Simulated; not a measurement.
Crystal: GdRh.

```xyz
2
Lattice="3.4350 0.0000 0.0000 0.0000 3.4350 0.0000 0.0000 0.0000 3.4350" Properties=species:S:1:pos:R:3 pbc="T T T"
Gd    0.0000    0.0000    0.0000
Rh    1.7175    1.7175    1.7175
```

* Program: an electronic-structure code
* Task: relaxation of cell and atoms
* Functional: PBEsol
* Dispersion: D3(BJ)-ATM
* Potentials or basis: built-in PAW
* Cutoff: 420 eV (not typed: the program's choice for these potentials)
* k mesh: 8 × 8 × 8
* Occupations: fermi-dirac, width 0.05 eV
* Spin: collinear spin, ferromagnetic start
* Starting moments: [7.0, 0.6] μB

At the start: volume 20.27 Å³/atom.

How do energy, volume and symmetry change on relaxing?

It ends after 5 steps and the volume is 19.09 Å³/atom (-5.8 %); space group Pm-3m (No. 221, to 0.05 Å); moment 7.02 μB per cell.

Step by step:
```csv
step,energy change (eV),largest force (eV/Å),volume (Å³)
1,0.0000,0.0000,40.53
2,-0.0510,0.0000,38.51
3,-0.0523,0.0000,38.15
4,-0.0523,0.0000,38.18
5,-0.0515,0.0000,38.18
```

Final structure:
```yaml
crystal:
  lattice:
    - [3.36738, 0.00000, 0.00000]
    - [0.00000, 3.36738, 0.00000]
    - [0.00000, 0.00000, 3.36738]
  atoms:
    - { symbol: Gd, position: [0.00000, 0.00000, 0.00000] }
    - { symbol: Rh, position: [0.50000, 0.50000, 0.50000] }
```

Caveat: the plane-wave basis is chosen anew once the cell has moved, so the energies of steps on either side of that aren't comparable; without U or exact exchange the f levels are misplaced, which can shift volumes; pairwise dispersion overbinds metals, which lowers pressure and volume; the PAW data sets come from PBE, with cores solved anew for the run's functional, which leaves a small shift of forces and pressure.

Time and hardware: the run behind this (2 atoms in its input) needed 5.8 s of wall time on 2 threads of AMD EPYC 9R45 (Zen 5), with a peak memory of 0.45 GiB. Launch command: `dft run input.yaml --threads 2 --pin off --max-ram 5632MiB --backend cpu --events-out ev --progress --plain --runs-dir out`. The host was shared, and the program was a development build.
